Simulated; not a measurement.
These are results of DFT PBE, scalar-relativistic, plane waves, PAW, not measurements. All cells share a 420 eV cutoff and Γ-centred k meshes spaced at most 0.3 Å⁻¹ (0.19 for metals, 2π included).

All energies are static (0 K, no zero-point motion). Only the structures computed here compete, so a lower one can exist. The k mesh leaves about 4 meV/atom of noise in metals. No run is spin-polarised.

3 distinct structures were compared, and 2 of them are shown here.

Which of these relaxed structures of SrGaGeH is the lowest in energy?
A.

```
Sr Ga Ge H
1.0
     6.65049    0.00000    0.00000
     0.00000    2.82935    5.02230
     0.00000   -2.82935    5.02230
Sr Ga Ge H
2 2 2 2
Direct
  0.23930 0.41950 0.91950
  0.76070 0.91950 0.41950
  0.81727 0.25399 0.75399
  0.18273 0.75399 0.25399
  0.50000 0.93349 0.93349
  0.50000 0.43349 0.43349
  0.50000 0.26802 0.26802
  0.50000 0.76802 0.76802
```

B.

```
Sr Ga Ge H
1.0
     4.25439    0.00000    0.00000
    -2.12720    3.68441    0.00000
     0.00000    0.00000    5.01644
Sr Ga Ge H
1 1 1 1
Direct
  0.00000 0.00000 0.00002
  0.66667 0.33333 0.55810
  0.33333 0.66667 0.43659
  0.66667 0.33333 0.90958
```

B. The P3m1 (No. 156) one; the other lies 339 meV/atom higher.

Wall time of the runs, where recorded: PBE relaxation (2 atoms), 9.1 s; PBE cell relaxation (9 runs), 16 s to 10 min each. They ran on one thread of various Arm Neoverse and Intel Xeon processors (where recorded). This isn't a like-for-like benchmark. Some hosts were shared, so the times are rough. The program was a development build.
